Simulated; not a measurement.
## Calculated S-33 NMR of the central transition for Lu2CdS4

Cell: a computed structure from the Materials Project (it need not be an observed phase), taken as it stands.

Space group Fd-3m:1 (No. 227); a = 11.0438 Å.

```
site  Wyckoff  site symmetry       x       y       z
  Lu      16c           .-3m  0.6250  0.3750  0.8750
  Cd       8b           -43m  0.0000  0.0000  0.5000
   S      32e            .3m  0.8666  0.8666  0.3666
```

One atom of each set is listed; the run and its k-mesh use a cell of 14 atoms with edges of 7.81, 7.81, 7.81 Å.

Computed with an electronic-structure code: DFT, r2SCAN, plane waves and PAW, scalar-relativistic, 500 eV cutoff, Γ-centred 5×5×5 k-points, Fermi–Dirac smearing 0.02 eV.

S-33 has I = 3/2 and Q = -69.40 mb (Pyykkö 2018); at 23.5 T its Larmor frequency is ν₀ = 76.9 MHz. Only the quadrupole interaction is simulated: positions count from each site's isotropic chemical shift, and shift anisotropy, dipolar and J coupling are left out.

Simulated pattern of one S site (static powder, Gaussian broadening 8 kHz):

```json
{"offset (kHz)": "-95.4", "height": "7"}
{"offset (kHz)": "-88.8", "height": "78"}
{"offset (kHz)": "-82.1", "height": "100"}
{"offset (kHz)": "-75.5", "height": "66"}
{"offset (kHz)": "-68.9", "height": "52"}
{"offset (kHz)": "-62.3", "height": "45"}
{"offset (kHz)": "-55.6", "height": "41"}
{"offset (kHz)": "-49.0", "height": "38"}
{"offset (kHz)": "-42.4", "height": "36"}
{"offset (kHz)": "-35.8", "height": "35"}
{"offset (kHz)": "-29.1", "height": "34"}
{"offset (kHz)": "-22.5", "height": "33"}
{"offset (kHz)": "-15.9", "height": "33"}
{"offset (kHz)": "-9.3", "height": "33"}
{"offset (kHz)": "-2.6", "height": "31"}
{"offset (kHz)": "4.0", "height": "27"}
{"offset (kHz)": "10.6", "height": "27"}
{"offset (kHz)": "17.2", "height": "29"}
{"offset (kHz)": "23.9", "height": "32"}
{"offset (kHz)": "30.5", "height": "37"}
{"offset (kHz)": "37.1", "height": "46"}
{"offset (kHz)": "43.7", "height": "71"}
{"offset (kHz)": "50.4", "height": "56"}
{"offset (kHz)": "57.0", "height": "5"}
```

Q: Which |C_Q| and η does the pattern imply?

A: The pattern spans 137 kHz before broadening and its centre of gravity is at -26.3 kHz, which fixes P_Q; the places of the horns and steps fix η. That gives P_Q = 9.00 MHz, |C_Q| = 9.00 MHz and η = 0.00. The sign of C_Q can't be read from the pattern.

An axis of threefold or higher order runs through S, so V_zz lies along it and η is zero.

Without spin–orbit coupling the gradients at and beside Lu can be off by some per cent, at some sites by more.

The run took 80 s of wall time (80 s of CPU time) and 1.7 GiB at its peak, on 1 thread of Arm Neoverse V1 (aarch64; 8 cores open to the job, memory cap 2.5 GiB, no GPU), a shared host with a load of 0.5 a core.
